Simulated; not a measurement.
## NaGa4: checking dH/dP = V

Computed with DFT PBEsol, scalar-relativistic, plane waves, PAW. Settings: 420 eV cutoff, 12×12×12 k-mesh, Gaussian smearing of 0.10 eV, no spin polarisation.

Starting point, cell and atoms relaxed:

```
CELL_PARAMETERS angstrom
-2.09215 2.09215 5.57689
2.09215 -2.09215 5.57689
2.09215 2.09215 -5.57689
ATOMIC_POSITIONS crystal
Na 0.00000 0.00000 0.00000
Ga 0.38947 0.38947 0.00000
Ga 0.61053 0.61053 0.00000
Ga 0.75000 0.25000 0.50000
Ga 0.25000 0.75000 0.50000
```

Cell and atoms were relaxed at each target pressure within the start's symmetry (I4/mmm), at zero temperature; other phases can be more stable under pressure. H = E + PV with P the target; E is the free energy at the smearing used, whose derivative the pressure is, per atom and counted from zero pressure. The mesh named is that at zero pressure; some other pressures ran on another.

```tsv
P (GPa)	V (Å³/atom)	E − E0 (meV)	H − H0 (meV)
0	19.528	0.0	0.0
2	18.805	4.5	239.2
5	17.935	23.2	582.9
10	16.867	72.3	1125.1
20	15.411	206.7	2130.4
40	13.656	524.7	3934.1
```

**Question.** Thermodynamics gives dH/dP = V along a relaxed path. Integrate V over P by the trapezoid rule and compare with the computed enthalpies.

**Answer.** With 1 eV/Å³ = 160.22 GPa, each step adds the mean volume times ΔP / 160.22:
| P (GPa) | ∫V dP (meV) | H − H0 (meV) | difference (meV) |
| --- | --- | --- | --- |
| 2 | 239.3 | 239.2 | 0.1 |
| 5 | 583.2 | 582.9 | 0.3 |
| 10 | 1126.3 | 1125.1 | 1.2 |
| 20 | 2133.6 | 2130.4 | 3.2 |
| 40 | 3947.9 | 3934.1 | 13.7 |

V(P) curves upward, so the trapezoid rule runs high; integrating a smooth curve through the same points (P as a polynomial of degree 4 in ln V) puts that excess at about 14.9 meV at 40 GPa, against the 13.7 meV found.

**Question.** At 40 GPa, how much of the enthalpy change is stored energy and how much is the PV term?

**Answer.** E rises by 525 meV/atom and PV is 40 × 13.656 / 160.22 = 3409 meV/atom, so PV makes 87 % of ΔH. So between rival structures at high pressure a small difference in volume can outweigh the difference in energy: 1 % of this volume is worth 34.1 meV/atom at this pressure.

**Question.** What bulk modulus do the lowest pressures give?

**Answer.** From the pressures that the runs reached, -2.00 GPa (20.459 Å³) and 2.02 GPa (18.805 Å³), B = −ΔP/Δln V = 4.02 / 0.0843 = 48 GPa, a mean over that range.

Run times: 7 of the runs behind this (inputs of 5 atoms) took 1.9 to 3.4 min of wall time each (median 2.8 min), on one thread of Arm Neoverse V1. Of these: PBEsol cell relaxation, 3 min. Launch command: `dft run input.yaml --threads 1 --pin off --max-ram 2560MiB --backend cpu --events-out ev --progress --plain --runs-dir out`. The hosts were shared, and the program was a development build.
